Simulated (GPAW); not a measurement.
Here is a GPAW 26.7.0 calculation.

run.py

```python
from ase import Atoms
from ase.filters import FrechetCellFilter
from ase.io import write
from ase.optimize import BFGS
from gpaw import GPAW, PW, setup_paths

setup_paths.insert(0, '.')

atoms = Atoms(['Zr', 'C'],
              cell=[[0.0, 2.365, 2.365],
                    [2.365, 0.0, 2.365],
                    [2.365, 2.365, 0.0]],
              scaled_positions=[[0.5, 0.5, 0.5],
                                [0.0, 0.0, 0.0]],
              pbc=True)

calc = GPAW(mode=PW(800),
            xc='PBEsol',
            kpts={'size': (10, 10, 10), 'gamma': True},
            occupations={'name': 'fermi-dirac', 'width': 0.05},
            nbands=18,
            convergence={'density': 1e-05, 'forces': 0.0001},
            maxiter=150,
            txt='gpaw.txt')
atoms.calc = calc
opt = BFGS(FrechetCellFilter(atoms), trajectory='relax.traj', logfile='-')
done = opt.run(fmax=0.02, steps=60)
calc.write('gs.gpw')
write('result.traj', atoms)
print('Converged:', done)
print('Cell:', atoms.cell.cellpar().round(4))
print('Volume:', round(atoms.get_volume(), 4))
print(atoms.get_scaled_positions().round(5))
```

Potentials or basis: PAW data sets generated in the run's folder for this functional, pw.

Launch:

```sh
$ gpaw-setup -f PBEsol C Zr
$ OMP_NUM_THREADS=1 python run.py
```

Question: What does it give for the band gap on the k mesh?

Answer: None (metal or under the smearing width).

Question: What does it give for the relaxed volume?

Answer: 12.67 Å³/atom.

Final structure:
```cif
data_structure
_symmetry_space_group_name_H-M 'P 1'
_symmetry_Int_Tables_number 1
_cell_length_a 3.2971
_cell_length_b 3.2971
_cell_length_c 3.2971
_cell_angle_alpha 60.000
_cell_angle_beta 60.000
_cell_angle_gamma 60.000
_cell_volume 25.35
loop_
_atom_site_label
_atom_site_type_symbol
_atom_site_fract_x
_atom_site_fract_y
_atom_site_fract_z
_atom_site_occupancy
Zr1 Zr 0.50000 0.50000 0.50000 1
C1 C 0.00000 0.00000 0.00000 1
```

Caveat: the real-space grid changes only in steps as the cell moves.

The PBEsol cell relaxation behind this (2 atoms in its input) took 47 s of wall time on one thread of Intel Xeon 6975P-C (Granite Rapids). The host was shared, so the time is rough.
